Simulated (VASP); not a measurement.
CdGa2Se4 in VASP: convergence with k mesh

Input of the first run (k mesh 2 × 2 × 2); the others differ in this setting and in those tied to it:

Contents of INCAR:

```
PREC = Accurate
ENCUT = 520
EDIFF = 1E-6
ISMEAR = 0
SIGMA = 0.02
LREAL = F
LASPH = T
NELM = 100
ALGO = Normal
ISIF = 2
LWAVE = F
LCHARG = F
GGA = PE
NBANDS = 40
```

The input KPOINTS:

```
Automatic mesh
0
Gamma
  2 2 2
```

File POSCAR:

```
CdGa2Se4
1.0
   -2.8715000000      2.8715000000      5.3650000000
    2.8715000000     -2.8715000000      5.3650000000
    2.8715000000      2.8715000000     -5.3650000000
Cd Se Ga
1 4 2
Direct
    0.0000000000      0.0000000000      0.0000000000
    0.1200000000      0.6100000000      0.9900000000
    0.8700000000      0.8800000000      0.4900000000
    0.6200000000      0.1300000000      0.0100000000
    0.3900000000      0.3800000000      0.5100000000
    0.5000000000      0.5000000000      0.0000000000
    0.7500000000      0.2500000000      0.5000000000
```

Potentials or basis: VASP PAW PBE potentials, release 64 (Cd, Se, Ga_d).

Launch:

```bash
$ cat potpaw_PBE.64/Cd/POTCAR potpaw_PBE.64/Se/POTCAR potpaw_PBE.64/Ga_d/POTCAR > POTCAR
$ mpirun -np 1 vasp_std > vasp.out
```

Hardware: 1 thread of Intel(R) Xeon(R) Platinum 8259CL CPU @ 2.50GHz (Skylake/Cascade Lake), with other jobs on the host.

```
      k mesh  energy less the tightest run, at zero smearing (meV/atom)  pressure (GPa)  largest force (eV/Å)  gap on the mesh (eV)  SCF cycles  CPU time (s)  peak memory (GiB)
   2 × 2 × 2                                                      23.05            6.99                 1.480                 1.422          15            51               0.35
   3 × 3 × 3                                                       2.35            6.88                 1.474                 1.432          15            73               0.35
   4 × 4 × 4                                                       0.40            6.87                 1.473                 1.434          15           140               0.39
   5 × 5 × 5                                                       0.08            6.87                 1.472                 1.434          15           190               0.42
   6 × 6 × 6                                                       0.02            6.87                 1.472                 1.434          15           310               0.47
   8 × 8 × 8                                                       0.00            6.87                 1.472                 1.434          15           640               0.67
   9 × 9 × 9                                                       0.00            6.87                 1.472                 1.434          15           880               0.81
11 × 11 × 11                                      timed out after 960 s               -                     -                     -           -             -                  -
```

Against the tightest run, the energy stays within 1 meV/atom from 4 × 4 × 4 on; the pressure stays within 0.1 GPa from 3 × 3 × 3 on; the largest force stays within 0.005 eV/Å from 3 × 3 × 3 on; the gap on the mesh stays within 0.01 eV from 3 × 3 × 3 on. Meshes of other sizes hit other points, so gaps and Fermi surfaces needn't settle smoothly. The tightest run that finished is the yardstick and may itself not be fully converged.

Caveat, for the tightest run too: an odd mesh through Γ misses points on the zone boundary, where band edges often lie; forces of over 1 eV/Å show positions far from the minimum, so gaps and moduli don't describe the material at rest.
